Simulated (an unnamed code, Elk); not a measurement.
**Band structure of Ga**

```yaml
crystal:
  lattice:
    - [2.77842, 0.00000, 0.00000]
    - [0.00000, 3.28161, 0.00000]
    - [-1.34343, 0.00000, 3.99027]
  atoms:
    - { symbol: Ga, position: [0.86540, 0.25000, 0.22983] }
    - { symbol: Ga, position: [0.13460, 0.75000, 0.77017] }
```

Atom numbers follow the list: Ga1, Ga2.

Structure from Materials Project entry mp-10021 (possibly hypothetical), not relaxed further.

All numbers below come from DFT, PBE, all-electron APW+lo, Dirac cores, scalar-relativistic bands (Elk 11.2.3 with local patches).

The runs use a Γ-centred 11×9×7 k mesh, Fermi–Dirac smearing of 0.0272 eV, R·Kmax = 8 on the mean sphere radius, lmax = 10, no spin polarisation; the unnamed code's LAPW agrees with Elk's plain run of this crystal in finding no gap (where the two part, Elk's levels and gaps are left out).

Points in fractions of the reciprocal vectors of this cell: Γ (0, 0, 0), Z (0, 0.5, 0), D (0, 0.5, 0.5), B (0, 0, 0.5), A (-0.5, 0, 0.5), E (-0.5, 0.5, 0.5), C2 (-0.5, 0.5, 0). The path joins them by straight lines in the order Γ–Z–D–B–Γ–A–E–Z–C2; legs that retrace an earlier one aren't tabulated. Energies are in eV from the Fermi level.

Problem. List the levels at A between -5 and 5 eV.

Solution. -1.61, -0.06.

Problem. List the levels at D between -5 and 5 eV.

Solution. -4.41 (×2).

Problem. List the levels at B between -5 and 5 eV.

Solution. 4.00.

Problem. What is the band gap?

Solution. none: bands cross the Fermi level, a metal.

Wall times with 2 atoms in the input: unnamed code, 98 s on one thread (processor not recorded). Time covers all that its run computed. The unnamed code was a development build.
